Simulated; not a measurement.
# Perturbing GeS2

Base: an entry of the Crystallography Open Database (COD) whose atoms were relaxed with PBE, the cell held.

```
Ge S
1.0
     0.00000   11.17000    3.43000
     5.83000    0.00000    3.43000
     5.83000   11.17000    0.00000
Ge S
6 12
Direct
  0.00596 0.00596 0.99404
  0.25596 0.25596 0.24404
  0.00333 0.97156 0.27448
  0.97156 0.00333 0.75063
  0.49937 0.97552 0.27844
  0.97552 0.49937 0.24667
  0.23485 0.17807 0.91594
  0.17807 0.23485 0.67114
  0.57886 0.33406 0.07193
  0.33406 0.57886 0.01515
  0.66080 0.02394 0.30193
  0.02394 0.66080 0.01333
  0.23667 0.94807 0.22606
  0.94807 0.23667 0.58920
  0.75229 0.61320 0.50402
  0.61320 0.75229 0.13049
  0.11951 0.74598 0.63680
  0.74598 0.11951 0.49771
```

Atom numbers follow the list; atoms alike are taken as one site, whose name carries the number of the first.

Method: Kohn–Sham DFT, PBE, plane waves and PAW, scalar-relativistic, 420 eV cutoff, Γ-centred 6×6×6 k-points, Fermi–Dirac smearing 0.02 eV.

(1) Variant: z stretched by 2 %, ions relaxed. What happens to the gradients (10²¹ V/m²)?

Answers

(1) 

```json
{"site": "Ge1", "atoms": "1, 2", "V_zz base": "-2.23", "η base": "0.04", "V_zz variant": "-2.04", "η variant": "0.04"}
{"site": "Ge3", "atoms": "3, 4, 5, 6", "V_zz base": "-1.51", "η base": "0.24", "V_zz variant": "-1.46", "η variant": "0.35"}
{"site": "S7", "atoms": "7, 8, 9, 10", "V_zz base": "-18.94", "η base": "0.41", "V_zz variant": "-18.99", "η variant": "0.41"}
{"site": "S11", "atoms": "11, 12, 13, 14", "V_zz base": "-20.2", "η base": "0.42", "V_zz variant": "-20.3", "η variant": "0.42"}
{"site": "S15", "atoms": "15, 16, 17, 18", "V_zz base": "-19.29", "η base": "0.36", "V_zz variant": "-19.42", "η variant": "0.38"}
```

The largest change of V_zz is on Ge1, from -2.23 to -2.04. The whole tensor moves most on S11, by 0.40 along its most changed direction. In per cent, |V_zz| changes by -9 to -4 on Ge, 0 to +1 on S (all sites that start above 0.5).

The database positions were far from equilibrium, so the relaxed structure may not be the compound's real one.

Time and hardware: of two timed runs behind this (inputs of 18 atoms), the shorter took 2.7 min of wall time and the longer 3.2 min, on 4 threads of Intel Xeon Platinum 8488C (Sapphire Rapids). Launch command: `dft run input.yaml --threads 4 --pin off --max-ram 8192MiB --backend cpu --events-out ev --progress --plain --runs-dir out`. The hosts were shared, so the times are rough. The program was a development build.
